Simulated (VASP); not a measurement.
A run of VASP 6.6.1 is set up as follows.

File INCAR:

```
SYSTEM = Nb2O5
ALGO = Normal
EDIFF = 1E-6
EDIFFG = -0.01
ENCUT = 600
GGA = PE
IBRION = 2
ISIF = 3
ISMEAR = -1
IVDW = 11
LASPH = .True.
LCHARG = .False.
LREAL = .False.
LWAVE = .False.
NELM = 80
NSW = 40
PREC = Accurate
SIGMA = 0.05
```

File KPOINTS:

```
k-points
0
Gamma
  7 7 5
  0 0 0
```

POSCAR

```
Nb2O5
1.0
    3.0911020000     -2.6263060000      0.0000000000
    3.0911020000      2.6263060000      0.0000000000
   -2.8001590000      0.0000000000      5.1307430000
Nb O
2 5
Direct
    0.1503020000      0.2290920000      0.2950590000
    0.7709080000      0.8496980000      0.7049410000
    0.3626840000      0.7910660000      0.3537340000
    0.7621140000      0.8840800000      0.0360490000
    0.1159200000      0.2378860000      0.9639510000
    0.2089340000      0.6373160000      0.6462660000
    0.7171400000      0.2828600000      0.5000000000
```

Potentials or basis: VASP PAW PBE potentials, release 64 (Nb_sv, O).

The run is started by

```console
$ cat potpaw_PBE.64/Nb_sv/POTCAR potpaw_PBE.64/O/POTCAR > POTCAR
$ mpirun -np 1 vasp_std > vasp.out
```

**Question.** What does it give for the relaxed volume?

**Answer.** 11.40 Å³/atom.

**Question.** Predict the space group after relaxing (to 0.05 Å).

**Answer.** C2 (No. 5).

**Question.** Predict the dispersion energy per atom.

**Answer.** -0.181 eV.

**Question.** What does it give for the band gap on the k mesh?

**Answer.** 1.98 eV, indirect (least direct gap 2.52 eV).

Final structure:
```cif
data_structure
_symmetry_space_group_name_H-M 'P 1'
_symmetry_Int_Tables_number 1
_cell_length_a 3.9942
_cell_length_b 3.9942
_cell_length_c 5.7623
_cell_angle_alpha 111.243
_cell_angle_beta 111.243
_cell_angle_gamma 80.580
_cell_volume 79.81
loop_
_atom_site_label
_atom_site_type_symbol
_atom_site_fract_x
_atom_site_fract_y
_atom_site_fract_z
_atom_site_occupancy
Nb1 Nb 0.14987 0.23025 0.29406 1
Nb2 Nb 0.76975 0.85013 0.70594 1
O1 O 0.36341 0.78938 0.35208 1
O2 O 0.76114 0.88550 0.03732 1
O3 O 0.11450 0.23886 0.96268 1
O4 O 0.21062 0.63659 0.64792 1
O5 O 0.71870 0.28130 0.50000 1
```

Caveat: an odd mesh through Γ misses points on the zone boundary, where band edges often lie. As with any semilocal functional, this PBE gap is likely too small.

The PBE+D3 cell relaxation behind this (7 atoms in its input) took 32 min of wall time on one MPI rank of Intel Xeon Platinum 8488C (Sapphire Rapids). The host was shared, so the time is rough.
